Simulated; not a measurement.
NaFeO2-type TlBiS₂

**What was measured.** A measured cell of trigonal TlBiS2 (space group R-3m) at 295 K, from the Crystallography Open Database (2006, doi:10.1107/S1600536806023646), has a, c = 4.104, 21.872 Å and 26.59 Å³/atom.

Computed with an electronic-structure code (plane waves, PAW, 420 eV cutoff): PBE, scalar-relativistic, no spin polarisation, 10×10×10 k-mesh, Gaussian smearing of 0.05 eV; PAW files: the program's generated set soft_2.

```
Tl Bi S
1.0
     2.07842    1.19997    7.44890
    -2.07842    1.19997    7.44890
     0.00000   -2.39995    7.44890
Tl Bi S
1 1 2
Direct
  0.50000 0.50000 0.50000
  0.00000 0.00000 0.00000
  0.26319 0.26319 0.26319
  0.73681 0.73681 0.73681
```

The start was a prototype's sites filled with these elements; the Crystallography Open Database holds the compound in this structure.

The cell above was scaled in volume, and shape and atoms were relaxed at each volume within its symmetry. Energies are counted from the cell above.

The cell is relaxed to zero pressure at this level.

| V (Å³/atom) | ΔE (meV/atom) | P from the stress (GPa) |
| --- | --- | --- |
| 26.334 | 11.76 | 2.60 |
| 26.752 | 6.02 | 1.81 |
| 27.310 | 1.44 | 0.85 |
| 27.867 | 0.00 | 0.00 |
| 28.424 | 1.38 | -0.78 |
| 28.982 | 5.27 | -1.46 |
| 29.818 | 15.21 | -2.34 |
| 30.654 | 29.37 | -3.08 |

Problem. Do the energies and the pressures agree? Compare −ΔE/ΔV between neighbouring points (1 meV/Å³ = 0.1602 GPa) with the mean of their pressures.

Solution. 
```json
{"interval (Å³/atom)": "26.33 to 26.75", "−ΔE/ΔV (GPa)": "2.2", "mean P (GPa)": "2.2"}
{"interval (Å³/atom)": "26.75 to 27.31", "−ΔE/ΔV (GPa)": "1.3", "mean P (GPa)": "1.3"}
{"interval (Å³/atom)": "27.31 to 27.87", "−ΔE/ΔV (GPa)": "0.4", "mean P (GPa)": "0.4"}
{"interval (Å³/atom)": "27.87 to 28.42", "−ΔE/ΔV (GPa)": "-0.4", "mean P (GPa)": "-0.4"}
{"interval (Å³/atom)": "28.42 to 28.98", "−ΔE/ΔV (GPa)": "-1.1", "mean P (GPa)": "-1.1"}
{"interval (Å³/atom)": "28.98 to 29.82", "−ΔE/ΔV (GPa)": "-1.9", "mean P (GPa)": "-1.9"}
{"interval (Å³/atom)": "29.82 to 30.65", "−ΔE/ΔV (GPa)": "-2.7", "mean P (GPa)": "-2.7"}
```
They differ by 0.01 GPa at most.

Problem. What do the two routes give for V0, B0 and B0′?

Solution. A third-order Birch–Murnaghan fit of the energies: V0 = 27.86 Å³/atom, B0 = 40 GPa, B0′ = 4.8. A polynomial of P in ln V, with B = −dP/d ln V at P = 0: V0 = 27.86 Å³/atom, B0 = 41 GPa, B0′ = 4.6.

B0·V0 = 40.4 GPa × 27.86 Å³ = 7.02 eV/atom sets the scale: near the minimum ΔE ≈ ½ B0 V0 x², with x = V/V0 − 1, and a pressure of 0.4 GPa squeezes the volume by about 1 %. At the ends of the curve: x = −5.5 % predicts 10.5 meV/atom and the run gives 11.8; x = +10.0 % predicts 35.3 meV/atom and the run gives 29.4. The lopsidedness is anharmonic: atoms resist being pushed together more than being pulled apart.

**Against experiment.** PBE gives 4.157, 22.347 Å and 27.87 Å³/atom, +4.8 % in volume (+1.6 % in length) from the database's cell. The axes miss by +1.3 %, +2.2 %. PBE usually overestimates volumes by a few per cent. The static lattice also lacks zero-point motion and thermal expansion, roughly 1.1 to 2.7 % in volume at 295 K by Grüneisen's rule, γ·3k_BT/(B0·V0) with γ of 1 to 2.5, so its own overestimate is larger than the figure. Spin–orbit coupling, left out, also moves the volume of such heavy elements' compounds.

 Spin–orbit coupling, which matters for such heavy elements, is left out.

Wall-clock times with 4 atoms in the input, where recorded: PBE fixed-volume relaxation (7 runs), 54 to 76 s each; PBE single point, 83 s. They ran on 2 threads of Arm Neoverse N1. Launch command: `dft run input.yaml --threads 2 --pin off --max-ram 2662MiB --backend cpu --events-out ev --progress --plain --runs-dir out`. Each time covers all that its run computed. The hosts were shared, and the program was a development build.
